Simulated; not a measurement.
Crystal: Fe2As.

```xyz
6
Lattice="3.6270 0.0000 0.0000 0.0000 3.6270 0.0000 0.0000 0.0000 5.9730" Properties=species:S:1:pos:R:3 pbc="T T T"
As    1.8135    0.0000    1.5828
As    0.0000    1.8135    4.3902
Fe    1.8135    0.0000    4.0019
Fe    0.0000    1.8135    1.9711
Fe    1.8135    1.8135    0.0000
Fe    0.0000    0.0000    0.0000
```

Alike in all runs: program unnamed; functional PBE; potentials or basis built-in PAW; cutoff 420 eV (not typed: the program's choice for these potentials); k mesh 7 × 7 × 5; occupations fermi-dirac, width 0.05 eV.

Starts and where they ended:

| start | free energy over the lowest (meV/atom) | net moment (μB) | site or absolute moments (μB) | gap |
| --- | --- | --- | --- | --- |
| collinear spin, antiferromagnetic start of up to 3 μB | 0.0 | 6.64 | As -0.05; Fe +2.34, +1.06 | none (metal or under the smearing width) |
| no spin polarisation | 160.3 | - | - | none (metal or under the smearing width) |
| collinear spin, random start of up to 3.29 μB | 0.0 | -6.64 | As +0.05; Fe -2.34, -1.06 | none (metal or under the smearing width) |
| collinear spin, ferromagnetic start of up to 3 μB | 0.0 | 6.64 | As -0.05; Fe +2.34, +1.06 | none (metal or under the smearing width) |
| collinear spin, ferrimagnetic start of up to 3 μB | 0.0 | 6.64 | As -0.05; Fe +2.34, +1.06 | none (metal or under the smearing width) |

Allowing spin polarisation gains 160 meV/atom. A still lower state may exist.

Caveats: the magnetic or orbital state may not be the lowest (some runs); the starting moments weren't kept (some runs).

Time and hardware: 5 timed runs behind this (PBE single point; inputs of 6 atoms) took 3.9 s to 2.3 min of wall time each (median 65 s), on 2 threads of Arm Neoverse V2. Launch command: `dft run input.yaml --threads 2 --pin off --max-ram 5632MiB --backend cpu --events-out ev --progress --plain --runs-dir out`. The hosts were shared, so the times are rough. The program was a development build.
